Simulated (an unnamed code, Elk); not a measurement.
## Bands of KCl

```
CELL_PARAMETERS angstrom
3.63400 0.00000 0.00000
0.00000 3.63400 0.00000
0.00000 0.00000 3.63400
ATOMIC_POSITIONS crystal
K 0.00000 0.00000 0.00000
Cl 0.50000 0.50000 0.50000
```

Atoms are numbered in the order listed.

Conventional cell: a = 3.634 Å, b = 3.634 Å, c = 3.634 Å, α = 90.00°, β = 90.00°, γ = 90.00°. K (atom 1) is surrounded by 8 Cl at 3.15 Å. Cl (atom 2) is surrounded by 8 K at 3.15 Å.

The cell is COD entry 1000050, as deposited and not checked against the literature; nothing was relaxed.

Computed with Elk 11.2.3 with local patches, DFT, TB-mBJ exchange potential with LDA correlation, all-electron APW+lo, Dirac cores, scalar-relativistic bands.

Settings: a Γ-centred 7×7×7 k mesh, Fermi–Dirac smearing of 0.0136 eV, R·Kmax = 8 on the mean sphere radius, lmax = 10, no spin polarisation; local orbitals for empty d or f shells were added to the species files; the unnamed code's LAPW agrees with Elk's plain run of this crystal within 0.15 eV in the gap (where the two part, Elk's levels and gaps are left out).

Points in fractions of the reciprocal vectors of this cell: Γ (0, 0, 0), X (0, 0.5, 0), M (0.5, 0.5, 0), R (0.5, 0.5, 0.5). The path joins them by straight lines in the order Γ–X–M–Γ–R–X–R–M; legs that retrace an earlier one aren't tabulated. Energies are in eV from the top of the valence band.

(1) Metal or insulator at this level of theory?

(2) Tabulate bands 5 to 11, counted from the lowest band of the run, along the path.

(3) What is the character of the state at the top of the valence band on the path?

(4) What is the character of the state at the bottom of the conduction band on the path?

Answers

(1) An insulator or semiconductor: gap 8.27 eV, indirect from M (0.5, 0.5, 0) to Γ.

(2) 
```csv
k (1/Å),point,band 5,band 6,band 7,band 8,band 9,band 10,band 11
0.00,Γ,-11.35,-0.19,-0.19,-0.19,8.27,8.27,8.29
0.29,,-11.31,-0.63,-0.19,-0.19,8.52,8.75,9.04
0.58,,-11.21,-1.40,-0.21,-0.21,9.22,9.92,10.46
0.86,X,-11.16,-1.74,-0.22,-0.22,9.91,10.75,11.13
1.08,,-11.21,-1.66,-0.39,-0.19,9.85,10.38,11.06
1.30,,-11.30,-1.48,-0.76,-0.12,9.30,9.71,10.92
1.51,,-11.29,-1.30,-1.09,-0.03,8.67,9.25,10.36
1.73,M,-11.28,-1.22,-1.22,0.00,8.42,9.09,10.17
2.03,,-11.29,-1.22,-1.10,-0.06,8.86,9.37,10.37
2.34,,-11.23,-1.02,-0.77,-0.16,9.33,9.60,10.41
2.65,,-11.27,-0.51,-0.38,-0.19,8.62,8.88,8.96
2.95,Γ,-11.35,-0.19,-0.19,-0.19,8.27,8.27,8.29
3.25,,-11.26,-0.43,-0.32,-0.32,8.74,8.74,8.93
3.55,,-11.21,-0.76,-0.63,-0.63,9.86,9.86,10.19
3.85,,-11.35,-1.01,-1.01,-0.93,10.08,10.44,10.44
4.15,,-11.51,-1.30,-1.30,-1.22,10.16,10.73,10.73
4.45,R,-11.53,-1.42,-1.42,-1.42,11.19,11.19,11.19
4.69,,-11.51,-1.39,-1.32,-1.25,10.40,10.62,10.92
4.94,,-11.46,-1.37,-1.05,-0.86,9.79,10.12,10.46
5.18,,-11.36,-1.47,-0.69,-0.48,9.96,10.09,10.12
5.43,,-11.22,-1.65,-0.36,-0.28,9.95,10.47,10.76
5.67,X,-11.16,-1.74,-0.22,-0.22,9.91,10.75,11.13
6.89,R,-11.53,-1.42,-1.42,-1.42,11.19,11.19,11.19
7.18,,-11.47,-1.37,-1.37,-1.11,10.21,10.61,10.61
7.47,,-11.35,-1.27,-1.27,-0.41,8.93,9.81,10.26
7.76,M,-11.28,-1.22,-1.22,0.00,8.42,9.09,10.17
```

(3) Cl p 78 % inside the spheres, with 22 % between them (or in higher l).

(4) K d 32 %, Cl d 10 % inside the spheres, with 58 % between them (or in higher l).

Wall times with 2 atoms in the input: unnamed code, 4.8 s on one thread (processor not recorded). Each time covers all that its run computed. Some hosts were shared, so the times are rough. The unnamed code was a development build.
